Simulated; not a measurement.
Set up this calculation, as the native input.

```yaml
Task: relaxation of cell and atoms
Functional: PBEsol
Potentials_or_basis: built-in PAW
Cutoff: "420 eV (not typed: the program's choice for these potentials)"
k_mesh: 6 × 6 × 3
Occupations: fermi-dirac, width 0.05 eV
Spin: no spin polarisation
Target_pressure: 10 GPa
Target_pressure_GPa: 10
```

Crystal: Cs.

```
Cs
1.0
     5.56631    0.00000    0.00000
    -2.78315    4.82056    0.00000
     0.00000    0.00000    9.25848
Cs
2
Direct
  0.66667 0.33333 0.75000
  0.33333 0.66667 0.25000
```

This isn't the form of Cs at room conditions, which is bcc.

The input as run:

input.yaml

```yaml
crystal:
  lattice:
    - [5.5663060538, 0.0, 0.0]
    - [-2.7831530269, 4.8205624479, 0.0]
    - [0.0, 0.0, 9.25847896]
  atoms:
    - { symbol: Cs, position: [0.6666666667, 0.3333333333, 0.75] }
    - { symbol: Cs, position: [0.3333333333, 0.6666666667, 0.25] }
hamiltonian:
  xc: pbesol
  pseudopotentials: { kind: paw }
kpoints:
  mp_grid: { grid: [6, 6, 3] }
scf:
  occupations: { method: fermi_dirac, width: 0.05 }
output:
  forces: true
  stress: true
  eigenvalues: true
relax:
  f_tol: 0.01
  max_steps: 40
  cell: { stress_tol: 0.05, p_target: 10.0 }
```

Potentials or basis: built-in PAW.

Run with:

```bash
$ dft run input.yaml --threads 2 --pin off --max-ram 5632MiB --backend cpu --events-out ev --progress --plain --runs-dir out
```

Results of the run:

The relaxed volume is 30.93 Å³/atom. The relaxed cell is a = 3.583 Å, b = 3.583 Å, c = 5.564 Å, α = 90.00°, β = 90.00°, γ = 120.00°. The space group after relaxing (to 0.05 Å) is P6_3/mmc (No. 194). The energy change on relaxing (the enthalpy is what falls) is +1142.8 meV/atom. The ionic steps are 14, the pressure after relaxing is 10.0 GPa and the band gap on the k mesh is none (metal or under the smearing width).

Caveat: the volume moved by over 15 %; the plane-wave basis is chosen anew once the cell has moved, so the energies of steps on either side of that aren't comparable; the PAW data sets come from PBE, with cores solved anew for the run's functional, which leaves a small shift of forces and pressure.

Run time: 18 s on 2 threads of Arm Neoverse V2, with other jobs on the host, peak memory 0.4 GiB.
